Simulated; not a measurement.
## AlAs under changes of volume

One of the cells (22.675 Å³/atom); the others are scaled copies at fixed shape and fractional positions:

```
As Al
1.0
     0.00000    2.83040    2.83040
     2.83040    0.00000    2.83040
     2.83040    2.83040    0.00000
As Al
1 1
Cartesian
  4.2456 4.2456 4.2456
  0.0000 0.0000 0.0000
```

* Program: an electronic-structure code
* Functional: RPBE
* Potentials or basis: built-in PAW
* Cutoff: 420 eV (not typed: the program's choice for these potentials)
* k mesh: 8 × 8 × 8
* Occupations: fermi-dirac, width 0.05 eV
* Spin: no spin polarisation

```csv
volume (Å³/atom),energy over the lowest point (meV/atom),pressure (GPa),gap on the mesh (eV)
21.314,?,?,?
21.768,50.45,7.8,1.44
22.221,31.14,5.9,1.48
22.675,16.89,4.2,1.52
23.128,7.24,2.7,1.56
23.582,1.74,1.3,1.59
24.035,0.00,0.0,1.62
```

What does the run at 21.314 Å³/atom give?

Energy over the lowest point 75.39 meV/atom; pressure 9.9 GPa; gap on the mesh 1.40 eV.

Worked out: A Birch-Murnaghan fit of order 3 (a polynomial in V^(-2/3)) to the other rows has its minimum at 24.03 Å³/atom with B0 = V·E''(V) = 64 GPa and B' = 4.3. It gives 75.43 meV/atom at 21.314 Å³/atom, against the run's 75.39, and -dE/dV = 9.9 GPa, against 9.9. A straight line through the other rows of the gap, of slope 1.83 eV per unit of ln V, extrapolates to 1.40 eV, against the run's 1.40.

Energies are extrapolated to zero smearing.

Caveats: the PAW data sets come from PBE, with cores solved anew for the run's functional, which leaves a small shift of forces and pressure.

A mesh can miss the band edges. Spin-orbit coupling on As is left out.

Time and hardware: 7 timed runs behind this (RPBE single point; inputs of 2 atoms) took 3.1 to 7 s of wall time each (median 4.6 s), on 2 threads of Intel Xeon at 2.5 GHz (Skylake/Cascade Lake). Launch command: `dft run input.yaml --threads 2 --pin off --max-ram 5120MiB --backend cpu --events-out ev --progress --plain --runs-dir out`. The hosts were shared with other jobs. The program was a development build.
